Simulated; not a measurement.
# Barrier of one jump, O in AlN

These are results of DFT PBE, scalar-relativistic, plane waves, PAW, not measurements. (420 eV cutoff, 2×2×2 k-mesh, Gaussian smearing of 0.02 eV, no spin polarisation)

Host crystal, relaxed:

```
CELL_PARAMETERS angstrom
3.13021 0.00000 0.00000
-1.56510 2.71084 0.00000
0.00000 0.00000 5.01804
ATOMIC_POSITIONS crystal
Al 0.66667 0.33333 0.49923
Al 0.33333 0.66667 0.99923
N 0.66667 0.33333 0.88077
N 0.33333 0.66667 0.38077
```

In a supercell of 32 host sites, interstitial O hops to an equivalent place, moving 1.04 Å between the relaxed ends. Climbing-image nudged elastic band at fixed cell with images 0 (start) to 4 (end), the path measured over all atoms, converged to 0.05 eV/Å; the order of the saddle wasn't checked, and the small cell leaves errors of about a tenth of an eV.

Supercell rows in host cell vectors: 0 -2 0; -2 0 0; 0 0 -2. O was set at (0.000, 0.000, 0.208) of the host cell.

At the relaxed start O has 1 N at 1.47 Å, 1 Al at 1.74 Å, 1 Al at 1.83 Å, 1 N at 2.36 Å, 2 Al at 2.69 Å, 2 N at 2.72 Å.

(1) How high is the barrier, and where does the atom pass?

Results:

(1) 0.25 eV at image 2, where O has 1 N at 1.50 Å, 1 Al at 1.77 Å.

Cost: 1 run of about 5.2 core-minutes, on Arm Neoverse V2 (shared hosts).